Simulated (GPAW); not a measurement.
# HgS (Fm-3m) in GPAW: reference runs

Reference runs on HgS: the cell as given and a disturbed copy.

Program: GPAW 26.7.0. These are calculated values, not measurements. Logs are shortened: lines on timing, memory, paths and dates and some standing lists are left out, and cuts for length are marked. The log counts tension as positive stress, the text compression.

### 1 The structure

The structure is cubic, space group Fm-3m (No. 225). Conventional cell: a = 5.582 Å, b = 5.582 Å, c = 5.582 Å, α = 90.00°, β = 90.00°, γ = 90.00°. Hg (site symmetry m-3m) is surrounded by 6 S at 2.79 Å. S (site symmetry m-3m) has 6 Hg at 2.79 Å as nearest neighbours.

Measurements of this composition are mostly on another form, of space group No. 152.

### 2 Single point, PBE

File run.py:

```python
from ase import Atoms
from ase.dft.bandgap import bandgap
from ase.io import write
from ase.units import Bohr, GPa
from gpaw import GPAW, PW
from gpaw.elf import elf_from_dft_calculation

atoms = Atoms(['Hg', 'S'],
              cell=[[0.0, 2.790765, 2.790765],
                    [2.790765, 0.0, 2.790765],
                    [2.790765, 2.790765, 0.0]],
              scaled_positions=[[0.0, 0.0, 0.0],
                                [0.5, 0.5, 0.5]],
              pbc=True)

calc = GPAW(mode=PW(600),
            xc='PBE',
            kpts={'size': (8, 8, 8), 'gamma': True},
            occupations={'name': 'fermi-dirac', 'width': 0.05},
            nbands=18,
            convergence={'density': 1e-05, 'energy': 1e-05},
            maxiter=150,
            txt='gpaw.txt')
atoms.calc = calc
energy = atoms.get_potential_energy()
forces = atoms.get_forces()
stress = atoms.get_stress()
calc.write('gs.gpw')
write('result.traj', atoms)
print(f'Energy: {energy:.6f} eV')
print('Forces (eV/A):')
print(forces.round(4))
print('Stress (GPa):', (stress / GPa).round(3))
print('Fermi level:', round(calc.get_fermi_level(), 4), 'eV')
print(f'Gap: {bandgap(calc)[0]:.4f} eV, direct: {bandgap(calc, direct=True)[0]:.4f} eV')

# fields on the real-space grid
write('density.cube', atoms, data=calc.get_pseudo_density() * Bohr**3)
write('potential.cube', atoms, data=calc.get_electrostatic_potential())
write('elf.cube', atoms, data=elf_from_dft_calculation(calc).data)
```

Potentials or basis: GPAW PAW data sets (gpaw-data 1.2.1), pw.

The run is started by

```console
$ OMP_NUM_THREADS=1 python run.py
```

gpaw.txt:

```text
__  _  _
 | _ |_)|_||  |
 |__||  | ||/\| - 26.7.0

Input parameters:
  mode=PW(ecut=600.0),
  convergence={'density': 1e-05, 'energy': 1e-05},
  kpts=MonkhorstPack(size=(8, 8, 8), gamma=True),
  maxiter=150,
  nbands=18,
  occupations=Occupations(name='fermi-dirac', width=0.05),
  xc=XC(name='PBE')

Diagonalizing LCAO Hamiltonian
Converting LCAO to pw mode

                S

       Hg

Atoms  # Å, Bohr magnetons
|   | symbol |        x |        y |        z |    initial magnetic moments |
|---|--------|----------|----------|----------|-----------------------------|
| 0 |     Hg | 0.000000 | 0.000000 | 0.000000 | ( 0.0000,  0.0000,  0.0000) |
| 1 |      S | 2.790765 | 2.790765 | 2.790765 | ( 0.0000,  0.0000,  0.0000) |

Unit cell  # Å
| periodic |        x |        y |        z |  lengths |    angles |
|----------|----------|----------|----------|----------|-----------|
|      yes | 0.000000 | 2.790765 | 2.790765 | 3.946738 | 60.000000 |
|      yes | 2.790765 | 0.000000 | 2.790765 | 3.946738 | 60.000000 |
|      yes | 2.790765 | 2.790765 | 0.000000 | 3.946738 | 60.000000 |

Number of symmetries: 48
Symmetry operations  # r_c * U_cc + t_c -> r_c
|    | kind |            matrix            |
|----|------|------------------------------|
|  0 |  σ   |  1, 0, 0,  1, 0,-1,  1,-1, 0 |
|  1 |  C2  |  1, 0, 0,  1,-1, 0,  1, 0,-1 |
|  2 |  E   |  1, 0, 0,  0, 1, 0,  0, 0, 1 |
|  3 |  σ   |  1, 0, 0,  0, 0, 1,  0, 1, 0 |
|  4 |  C4  |  1, 0,-1,  1, 0, 0,  1,-1, 0 |
|  5 |  S6  |  1, 0,-1,  1,-1, 0,  1, 0, 0 |
|  6 |  σ   |  1, 0,-1,  0, 1,-1,  0, 0,-1 |
|  7 |  C3  |  1, 0,-1,  0, 0,-1,  0, 1,-1 |
|  8 |  S6  |  1,-1, 0,  1, 0, 0,  1, 0,-1 |
|  9 |  C4  |  1,-1, 0,  1, 0,-1,  1, 0, 0 |
| 10 |  C3  |  1,-1, 0,  0,-1, 1,  0,-1, 0 |
| 11 |  σ   |  1,-1, 0,  0,-1, 0,  0,-1, 1 |
| 12 |  σ   |  0, 1, 0,  1, 0, 0,  0, 0, 1 |
| 13 |  C4  |  0, 1, 0,  0, 1,-1, -1, 1, 0 |
| 14 |  C3  |  0, 1, 0,  0, 0, 1,  1, 0, 0 |
| 15 |  S6  |  0, 1, 0, -1, 1, 0,  0, 1,-1 |
| 16 |  C2  |  0, 1,-1,  1, 0,-1,  0, 0,-1 |
| 17 |  σ   |  0, 1,-1,  0, 1, 0, -1, 1, 0 |
| 18 |  S4  |  0, 1,-1,  0, 0,-1,  1, 0,-1 |
| 19 |  C4  |  0, 1,-1, -1, 1, 0,  0, 1, 0 |
| 20 |  C3  |  0, 0, 1,  1, 0, 0,  0, 1, 0 |
| 21 |  σ   |  0, 0, 1,  0, 1, 0,  1, 0, 0 |
| 22 |  S6  |  0, 0, 1,  0,-1, 1, -1, 0, 1 |
| 23 |  C4  |  0, 0, 1, -1, 0, 1,  0,-1, 1 |
| 24 |  S4  |  0, 0,-1,  1, 0,-1,  0, 1,-1 |
| 25 |  C3  |  0, 0,-1,  0, 1,-1,  1, 0,-1 |
| 26 |  C2  |  0, 0,-1,  0,-1, 0, -1, 0, 0 |
| 27 |  S6  |  0, 0,-1, -1, 0, 0,  0,-1, 0 |
| 28 |  S4  |  0,-1, 1,  1,-1, 0,  0,-1, 0 |
| 29 |  C4  |  0,-1, 1,  0, 0, 1, -1, 0, 1 |
| 30 |  C2  |  0,-1, 1,  0,-1, 0,  1,-1, 0 |
| 31 |  σ   |  0,-1, 1, -1, 0, 1,  0, 0, 1 |
| 32 |  C3  |  0,-1, 0,  1,-1, 0,  0,-1, 1 |
| 33 |  S6  |  0,-1, 0,  0, 0,-1, -1, 0, 0 |
| 34 |  S4  |  0,-1, 0,  0,-1, 1,  1,-1, 0 |
| 35 |  C2  |  0,-1, 0, -1, 0, 0,  0, 0,-1 |
| 36 |  C2  | -1, 1, 0,  0, 1, 0,  0, 1,-1 |
| 37 |  S6  | -1, 1, 0,  0, 1,-1,  0, 1, 0 |
| 38 |  S4  | -1, 1, 0, -1, 0, 1, -1, 0, 0 |
| 39 |  C3  | -1, 1, 0, -1, 0, 0, -1, 0, 1 |
| 40 |  S6  | -1, 0, 1,  0, 0, 1,  0,-1, 1 |
| 41 |  C2  | -1, 0, 1,  0,-1, 1,  0, 0, 1 |
| 42 |  C3  | -1, 0, 1, -1, 1, 0, -1, 0, 0 |
| 43 |  S4  | -1, 0, 1, -1, 0, 0, -1, 1, 0 |
| 44 |  C2  | -1, 0, 0,  0, 0,-1,  0,-1, 0 |
| 45 |  i   | -1, 0, 0,  0,-1, 0,  0, 0,-1 |
| 46 |  σ   | -1, 0, 0, -1, 1, 0, -1, 0, 1 |
[... 67 lines left out ...]
    |   6p |  0.000 |      -1.056 |    1.291 |
    |   5d | 10.000 |      -9.891 |    1.302 |
    |    s |        |      20.429 |    1.307 |
    |    d |        |      17.320 |    1.302 |

    Using partial waves for Hg as LCAO basis

  S:
    name:    Sulfur
    Z:       16.0
    valence: 6
    core:    10
    charge:  0.0  # [|e|]
    compensation charges:
      type: gauss
      rc: 0.24  # [Å]
      lmax: 2
    cutoffs:
      filter: 1.77  # [Å]
      core: 1.66  # [Å]
    projectors
    | kind |    occ | energy [eV] | rcut [Å] |
    |------|--------|-------------|----------|
    |   3s |  2.000 |     -17.254 |    0.974 |
    |   3p |  4.000 |      -7.008 |    0.979 |
    |    s |        |       9.957 |    0.974 |
    |    p |        |      20.203 |    0.979 |
    |    d |        |       0.000 |    0.900 |

    Using partial waves for S as LCAO basis

Reference energy: -544013.398625  # eV

eigensolver:
  PPCG
  Converge bands: occupied
  niter=2

density mixing:
  MSR1-Mixer
  Pratt-step length: 0.05
  Maximum mixing coefficient: 0.75
  Old densities: 10
  SVD Regularization: 0.005
  Good broyden scale: 1.0
  Trust region scale: 1.0
  Backstep threshold: 4.0
  History deletion threshold: 6.0
  Fourier metric: weight=20.0, sigma=0.015

occupation numbers:
  Fermi-Dirac:
    width: 0.0500  # eV

poisson solver:
  ecut: 4800.0  # eV

xc functional:
  name: PBE with 2 nearest neighbor stencil

convergence criteria:
- Maximum integral of absolute [dens]ity change: 1e-05 electrons / valence electron
- Maximum [total energy] change in last 3 cyles: 1e-05 eV / valence electron
- Maximum integral of absolute [eigenst]ate change: 4e-08 eV^2 / valence electron
maximum number of iterations: 150

SCF iterations
|iter     | |      energy | eigst |  dens |
|---------|-|-------------|-------|-------|
|iter:   1| |   -5.346298 | -0.18 |       |
|iter:   2| |   -5.245539 | -2.13 | -1.27 |
|iter:   3| |   -4.998600 | -1.80 | -1.32 |
|iter:   4| |   -5.016109 | -2.61 | -1.83 |
|iter:   5| |   -5.022645 | -3.10 | -2.21 |
|iter:   6| |   -5.023115 | -4.50 | -3.16 |
|iter:   7| |   -5.023194 | -5.02 | -3.71 |
|iter:   8| |   -5.023194c| -7.00 | -4.48 |
|iter:   9| |   -5.023194c| -7.82c| -5.03c|

Converged in 9 steps
Energy contributions relative to reference atoms: (reference = -544013.398625)

Energy contributions:
  Kinetic:          27.063252
  Coulomb:         -22.219979
  Zero:             -2.105817
  External:          0.000000
  Xc:               -7.756170
  Entropy:          -0.008961
  Spinorbit:         0.000000
  ----------------------------
  Free energy:      -5.027675
  Extrapolated:     -5.023194

dipole moment: (-19.089447, -19.089447, -19.089447)  # |e|*Ang

Fermi level: 5.722
Eigenvalues  # (at kpt = [0.000, 0.000, 0.000])
| band index |      eig [eV] | occ [0-2] |
|------------|---------------|-----------|
|          0 |       -56.934 |     2.000 |
|        ... |               |           |
|          5 |        -0.564 |     2.000 |
|          6 |        -0.564 |     2.000 |
|          7 |        -0.559 |     2.000 |
|          8 |        -0.559 |     2.000 |
|          9 |         4.494 |     2.000 |
|         10 |         4.494 |     2.000 |
|         11 |         4.494 |     2.000 |
|         12 |         4.960 |     2.000 |
|         13 |        15.255 |     0.000 |
|         14 |        15.255 |     0.000 |
|         15 |        15.255 |     0.000 |
|         16 |        16.690 |     0.000 |
|         17 |        16.690 |     0.000 |

No gap
No difference between direct/indirect transitions

Forces  # eV/Ang
|       x |        y |        z |
|---------|----------|----------|
| 0.00000 | -0.00000 | -0.00000 |  # Hg   0
| 0.00000 | -0.00000 | -0.00000 |  # S    1

Stress tensor  # eV/Ang^3
|        x |        y |        z |
|----------|----------|----------|
| 0.001523 | 0.000000 | 0.000000 |
| 0.000000 | 0.001523 | 0.000000 |
| 0.000000 | 0.000000 | 0.001523 |

# Writing to gs.gpw (mode='')
```

stdout:

```text
Energy: -5.023194 eV
Forces (eV/A):
[[ 0. -0. -0.]
 [ 0. -0. -0.]]
Stress (GPa): [0.244 0.244 0.244 0.    0.    0.   ]
Fermi level: 5.7216 eV
Gap: 0.0000 eV, direct: 0.0000 eV
```

Run time: 18 s. Hardware: 1 thread of Arm Neoverse V1, shared host; peak memory 0.16 GiB.

What came out:

```
Free energy            : -5.0277 eV
Pressure               : -0.2 GPa
Band gap on the k mesh : none (metal or under the smearing width)
```

Levels at points of the mesh, in eV from the Fermi level:
```csv
k point,band 9,band 10,band 11,band 12,band 13,band 14
"(0.00, 0.00, 0.00)",-6.28,-1.23,-1.23,-1.23,-0.76,9.53
"(0.50, 0.50, 0.00)",-5.28,-4.31,-2.44,-2.44,-1.47,6.69
"(0.50, 0.50, 0.50)",-5.97,-4.84,0.11,0.11,3.18,4.87
```

The run has no spin-orbit coupling, so splittings on Hg are missing.

### 3 Single point, PBE (atoms moved at random, drawn with an rms of 0.05 Å)

File run.py:

```python
from ase.dft.bandgap import bandgap
from ase.io import read, write
from ase.units import GPa
from gpaw import GPAW, PW

atoms = read('HgS.xyz')

calc = GPAW(mode=PW(600),
            xc='PBE',
            kpts={'size': (8, 8, 8), 'gamma': True},
            occupations={'name': 'fermi-dirac', 'width': 0.05},
            nbands=18,
            convergence={'density': 1e-05, 'energy': 1e-05},
            maxiter=150,
            txt='gpaw.txt')
atoms.calc = calc
energy = atoms.get_potential_energy()
forces = atoms.get_forces()
stress = atoms.get_stress()
calc.write('gs.gpw')
write('result.traj', atoms)
print(f'Energy: {energy:.6f} eV')
print('Forces (eV/A):')
print(forces.round(4))
print('Stress (GPa):', (stress / GPa).round(3))
print('Fermi level:', round(calc.get_fermi_level(), 4), 'eV')
print(f'Gap: {bandgap(calc)[0]:.4f} eV, direct: {bandgap(calc, direct=True)[0]:.4f} eV')
```

File HgS.xyz:

```xyz
2
Lattice="0.0000000000 2.7907650000 2.7907650000 2.7907650000 0.0000000000 2.7907650000 2.7907650000 2.7907650000 0.0000000000" Properties=species:S:1:pos:R:3 pbc="T T T"
Hg     0.0177436839     -0.0342119881     -0.0201353695
S      2.7819489734      2.8128622773      2.7833499374
```

Potentials or basis: GPAW PAW data sets (gpaw-data 1.2.1), pw.

The run is started by

```console
$ OMP_NUM_THREADS=1 python run.py
```

gpaw.txt:

```text
__  _  _
 | _ |_)|_||  |
 |__||  | ||/\| - 26.7.0

Input parameters:
  mode=PW(ecut=600.0),
  convergence={'density': 1e-05, 'energy': 1e-05},
  kpts=MonkhorstPack(size=(8, 8, 8), gamma=True),
  maxiter=150,
  nbands=18,
  occupations=Occupations(name='fermi-dirac', width=0.05),
  xc=XC(name='PBE')

Diagonalizing LCAO Hamiltonian
Converting LCAO to pw mode

                S

       Hg

Atoms  # Å, Bohr magnetons
|   | symbol |        x |         y |         z |    initial magnetic moments |
|---|--------|----------|-----------|-----------|-----------------------------|
| 0 |     Hg | 0.017744 | -0.034212 | -0.020135 | ( 0.0000,  0.0000,  0.0000) |
| 1 |      S | 2.781949 |  2.812862 |  2.783350 | ( 0.0000,  0.0000,  0.0000) |

Unit cell  # Å
| periodic |        x |        y |        z |  lengths |    angles |
|----------|----------|----------|----------|----------|-----------|
|      yes | 0.000000 | 2.790765 | 2.790765 | 3.946738 | 60.000000 |
[... 158 lines left out ...]
  Coulomb:         -22.300406
  Zero:             -2.105911
  External:          0.000000
  Xc:               -7.769150
  Entropy:          -0.009068
  Spinorbit:         0.000000
  ----------------------------
  Free energy:      -5.024381
  Extrapolated:     -5.019848

dipole moment: (-18.899430, -0.364382, -0.228241)  # |e|*Ang

Fermi level: 5.717
Eigenvalues  # (at kpt = [0.000, 0.000, 0.000])
| band index |      eig [eV] | occ [0-2] |
|------------|---------------|-----------|
|          0 |       -56.935 |     2.000 |
|        ... |               |           |
|          5 |        -0.569 |     2.000 |
|          6 |        -0.568 |     2.000 |
|          7 |        -0.564 |     2.000 |
|          8 |        -0.560 |     2.000 |
|          9 |         4.501 |     2.000 |
|         10 |         4.501 |     2.000 |
|         11 |         4.503 |     2.000 |
|         12 |         4.966 |     2.000 |
|         13 |        15.196 |     0.000 |
|         14 |        15.222 |     0.000 |
|         15 |        15.249 |     0.000 |
|         16 |        16.663 |     0.000 |
|         17 |        16.715 |     0.000 |

No gap
No difference between direct/indirect transitions

Forces  # eV/Ang
|        x |        y |        z |
|----------|----------|----------|
| -0.04244 |  0.09293 |  0.02018 |  # Hg   0
|  0.04246 | -0.09297 | -0.02020 |  # S    1

Stress tensor  # eV/Ang^3
|         x |         y |         z |
|-----------|-----------|-----------|
|  0.001199 | -0.000128 | -0.000028 |
| -0.000128 |  0.000106 |  0.000060 |
| -0.000028 |  0.000060 |  0.001439 |

# Writing to gs.gpw (mode='')
```

stdout:

```text
Energy: -5.019848 eV
Forces (eV/A):
[[-0.0424  0.0929  0.0202]
 [ 0.0425 -0.093  -0.0202]]
Stress (GPa): [ 0.192  0.017  0.231  0.01  -0.005 -0.02 ]
Fermi level: 5.7167 eV
Gap: 0.0000 eV, direct: 0.0000 eV
```

It took 2.2 min on 1 thread of Arm Neoverse V1, shared host; peak memory 0.33 GiB.

Results:

```yaml
Free_energy: -5.0244 eV
Pressure: -0.1 GPa
Largest_force: 0.104 eV/Å
Band_gap_on_the_k_mesh: none (metal or under the smearing width)
```

Forces in eV/Å, atoms in the order of the input:
```
Hg  -0.042  0.093  0.020
S    0.042 -0.093 -0.020
```

Stress tensor (GPa, compression positive):
```
-0.19  0.02  0.00
 0.02 -0.02 -0.01
 0.00 -0.01 -0.23
```
